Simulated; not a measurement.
Level of theory: DFT PBE, scalar-relativistic, plane waves, PAW. Settings: cutoff 420 eV, Γ-centred meshes spaced at most about 0.3 Å⁻¹, and about 0.25 Å⁻¹ or finer for metals (2π included), Gaussian smearing. No spin polarisation in the final relaxations.

These are static total energies at zero pressure.

Two relaxed structures of TiSiRu:

A.

```
Ti Si Ru
1.0
     3.50715    0.00000    0.00000
     0.00000    3.50715    0.00000
     0.00000    0.00000    4.61298
Ti Si Ru
1 1 1
Direct
  0.50000 0.50000 0.00000
  0.00000 0.00000 0.50000
  0.00000 0.00000 0.00000
```

B.

```
Ti Si Ru
1.0
     4.37149    0.00000    0.00000
    -2.18575    3.78582    0.00000
     0.00000    0.00000    6.71701
Ti Si Ru
2 2 2
Direct
  0.33333 0.66667 0.50000
  0.66667 0.33333 0.50000
  0.00000 0.00000 0.16236
  0.00000 0.00000 0.83764
  0.00000 0.00000 0.50000
  0.33333 0.66667 0.00000
```

Question: Which form is favoured at zero pressure, and by what margin per atom?

Answer: A is lower, by 0.37 eV/atom. A has space group P4/mmm (No. 123), 18.9 Å³/atom and no gap on its mesh; B has space group P-6m2 (No. 187), 18.5 Å³/atom and no gap. Counting Si atoms around Ru and Ti (those within 1.25 times the shortest such distance or 1.15 times the sum of covalent radii, 1.27 where that leaves under three; the shortest distance is added where it exceeds 1.18 times the sum of covalent radii; a slash parts the counts of unlike sites), A has Ti 8 from 3.4 Å, Ru 2 and B has Ti 6 from 3.4 Å, Ru 2/6. B holds Si–Si pairs (shortest 2.18 Å); in A the shortest Si–Si distance is 3.51 Å. Even the lower one lies +0.15 eV/atom against the reference forms of the elements (uncorrected), so neither is stable at this level. In A, around Ti lie 4 Ru at 2.48 Å, 8 Si at 3.39 Å and 4 Ti at 3.51 Å; Si is surrounded by 2 Ru at 2.31 Å; Ru has 2 Si at 2.31 Å and 4 Ti at 2.48 Å. In B, around Ti on its first site lie 3 Ru at 2.52 Å, 3 Ti at 2.52 Å and 2 Ru at 3.36 Å; around Si lie 1 Si at 2.18 Å, 1 Ru at 2.27 Å and 3 Ru at 2.75 Å; Ru on its first site is surrounded by 2 Si at 2.27 Å and 6 Ti at 2.52 Å; 2 more sites not described. Both come from invented guesses. A third cell relaxed alike, in Pnma (a Materials Project cell), lies 0.96 eV/atom below the lower of the two. The part of the Crystallography Open Database at hand lists TiSiRu in space group No. 46, which no cell shown has.

Cells relaxed within their symmetry can be saddle points.

Run times: 3 of the runs behind this (PBE cell relaxation; inputs of 3 to 12 atoms) needed 46 s to 8.5 min of wall time each, on one thread of Arm Neoverse V2. Launch command: `dft run input.yaml --threads 1 --pin off --max-ram 2560MiB --backend cpu --events-out ev --progress --plain --runs-dir out`. The hosts were shared, and the program was a development build.
